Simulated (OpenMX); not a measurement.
The system is Si.

```
CELL_PARAMETERS angstrom
-1.62691 1.62691 1.32033
1.62691 -1.62691 1.32033
1.62691 1.62691 -1.32033
ATOMIC_POSITIONS crystal
Si 0.00000 0.00000 0.00000
```

This isn't the form of Si at room conditions, which is diamond.

* Program: OpenMX 3.8.5
* Task: single point
* Functional: PBE
* Potentials or basis: OpenMX 2013 PBE set, Si7.0-s2p2d1, grid cutoff 300 Ry
* k mesh: 13 × 13 × 13
* Occupations: fermi-dirac, width 0.05 eV
* Spin: no spin polarisation

On this cell: pressure 3.8 GPa; band gap on the k mesh none (metal or under the smearing width).

The same run follows on a disturbed copy (cell strained at random at fixed volume):

```
CELL_PARAMETERS angstrom
-1.61030 1.61911 1.31237
1.61830 -1.62054 1.32399
1.63276 1.64300 -1.31413
ATOMIC_POSITIONS crystal
Si 0.98622 0.98437 0.99946
```

Problem. What does the disturbed cell give?

Solution. The energy (extrapolated to zero smearing) moves by -0.8 meV/atom; pressure 3.9 GPa; band gap on the k mesh none (metal or under the smearing width).

Caveats: the basis of atomic orbitals isn't converged, which shifts pressures, moduli and gaps.

Two timed runs behind this (PBE single point) took 24 s of wall time each, on one thread of Arm Neoverse V2. Launch command: `openmx Si.dat -nt 1 > Si.std`. The hosts were shared, so the times are rough.
